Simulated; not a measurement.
# BeBr2: input and output

The input, for the program (plane waves, PAW):

```yaml
crystal:
  lattice:
    - [0.0, 0.0, 5.540882]
    - [5.566872, 0.0, 0.0]
    - [2.783436, 5.200512, -2.770441]
  atoms:
    - { symbol: Br, position: [0.11501, 0.09919, 0.23002] }
    - { symbol: Br, position: [0.88499, 0.90081, 0.76998] }
    - { symbol: Br, position: [0.38499, 0.32921, 0.76998] }
    - { symbol: Br, position: [0.61501, 0.67079, 0.23002] }
    - { symbol: Be, position: [0.25, 0.0, 0.0] }
    - { symbol: Be, position: [0.75, 0.0, 0.0] }
  symmetry: { tolerance: 0.0003 }
kpoints:
  mp_grid: { grid: [5, 5, 5], shift: [0, 0, 0] }
  band_path:
    path:
      - [0.0, 0.0, 0.0]
      - [0.0, 0.0, 0.5]
      - [0.0, 0.35676793, 0.67838396]
      - [0.0, 0.64323207, 0.32161604]
      - [0.0, 0.0, 0.0]
      - [0.64189778, 0.0, -0.32094889]
      - [0.35810222, 0.0, 0.32094889]
      - [0.0, 0.0, 0.5]
      - [0.0, 0.0, 0.0]
      - [0.5, 0.5, 0.0]
      - [0.5, 0.5, 0.25]
    npoints: 6
magnetization:
  spin_polarized: false
scf:
  occupations: { method: fermi_dirac }
  lower_state_search: "off"
  max_iter: 200
hamiltonian:
  pseudopotentials: { kind: paw }
  xc: lda
basis:
  ecutwfc: 420
  fft_grid_basis: typed
output:
  forces: true
  stress: true
  eigenvalues: true
  bader: true
  populations: true
  elf: true
  write_potential: true
  volumetric_format: npy
  dos:
    e_range: [-12, 8]
    de: 0.05
    projected: { site_lists: { Be: [Be], Br: [Br] } }
checkpoint:
  read: saved_state
```

The saved state is an earlier solution for the same cell, perhaps on another mesh. 

Parts of the output:

```
SCF iter   1: F=—  Δρ=3.36e-4  dr2=4.73e-5
SCF iter   2: F=—  Δρ=1.74e-4  dr2=9.80e-6
SCF iter   3: F=—  Δρ=2.55e-5  dr2=6.34e-7
SCF iter   4: F=-10957.7612 eV  Δρ=5.71e-6  dr2=2.88e-8
Free energy (F): -10957.7612 eV
Harris-Foulkes:  -10957.7612 eV  (|F-HF|=2.75e-8)
Internal energy: -10957.7612 eV  (E = F + TS)
E sigma→0 (E₀):  -10957.7612 eV
Fermi energy:    3.6019 eV
--- Per-component energies (eV) ---
  E_band       = -123.7552
  E_kinetic    = 573.6292
  E_local      = -1039.0693  (includes V_loc(G=0)·N_el)
  E_nonlocal   = 297.2509
  E_hartree    = 277.6130
  E_xc         = -1082.5926
  E_vxc        = -459.1208  (∫ρ·V_xc dr)
  E_paw        = -8753.0391  (= ΣΔE_a)
  E_vpaw       = -51.6705  (= ΣTr[D̂ρ^β])
  E_aug_tail   =  0.0000  (compensation charges beyond the density's cutoff)
  E_ewald      = -1232.4400
  E_core_change = 0.8866  (= ΣΔE_core)
  E_smearing   =  0.0000  (= −TS)
--- Stress (GPa, compression-positive) ---
       -1.2086       0.0000       0.0000
        0.0000      -1.2669       0.0000
        0.0000       0.0000      -1.7267
  P = ⅓ Tr σ = -1.4007 GPa (-14.007 kbar)
```

Absolute energies hang on the potentials; compare differences alone.

Origin: a database entry at a rescaled volume.

The run behind this (6 atoms in its input) took 55 s of wall time on one thread (processor not recorded). The program was a development build.
